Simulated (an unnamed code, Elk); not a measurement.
# LaSb: density and ELF between two neighbours

```
La Sb
1.0
     0.00000    3.28119    3.28119
     3.28119    0.00000    3.28119
     3.28119    3.28119    0.00000
La Sb
1 1
Direct
  0.00000 0.00000 0.00000
  0.50000 0.50000 0.50000
```

Atoms are numbered in the order listed.

Conventional cell: a = 6.562 Å, b = 6.562 Å, c = 6.562 Å, α = 90.00°, β = 90.00°, γ = 90.00°. La (atom 1) is surrounded by 6 Sb at 3.28 Å. Sb (atom 2) is surrounded by 6 La at 3.28 Å.

The cell is the one relaxed in the Materials Project (mp-1065), not relaxed further here; entries there can be hypothetical.

No spin–orbit coupling, which matters for the heavy atoms here.

Computed with Elk 11.2.3 with local patches, DFT, PBE, all-electron APW+lo, Dirac cores, scalar-relativistic bands.

Numerical set-up: a Γ-centred 9×9×9 k mesh, Fermi–Dirac smearing of 0.0816 eV, R·Kmax = 8 on the mean sphere radius, lmax = 10, no spin polarisation; local orbitals for empty d or f shells were added to the species files; the unnamed code's LAPW agrees with Elk's plain run of this crystal in finding no gap (where the two part, Elk's levels and gaps are left out).

The line runs from the nucleus of La1 to its nearest neighbour, Sb2 or a periodic image of it, 3.281 Å away.

Sphere radii: La 2.80, Sb 2.60 bohr.

The ELF can kink where the line crosses a sphere's surface.

Rows next to the minimum are withheld:

```
x (Å)  density (e/Å³)   ELF
0.111            1020  0.68
0.222              92  0.20
0.334            46.9  0.76
0.445            17.3  0.62
0.556            6.02  0.29
0.667            3.01  0.31
0.779            1.95  0.55
0.890            1.32  0.72
1.001           0.865  0.73
1.112           0.561  0.62
2.113           0.379  0.50
2.225           0.501  0.37
2.336           0.717  0.27
2.447            1.18  0.25
2.558            2.31  0.35
2.669            5.26  0.56
2.781            12.4  0.74
2.892            24.9  0.72
3.003            42.5  0.19
3.114             332  0.76
```

What are the place and value of the density minimum between the two nuclei?

0.19 e/Å³, about 1.61 Å from La1, where the ELF is 0.29.

Wall time of the runs with 2 atoms in the input: unnamed code, 19 s on one thread (processor not recorded). The times give a sense of scale. Some hosts were shared, so the times are rough. The unnamed code was a development build.
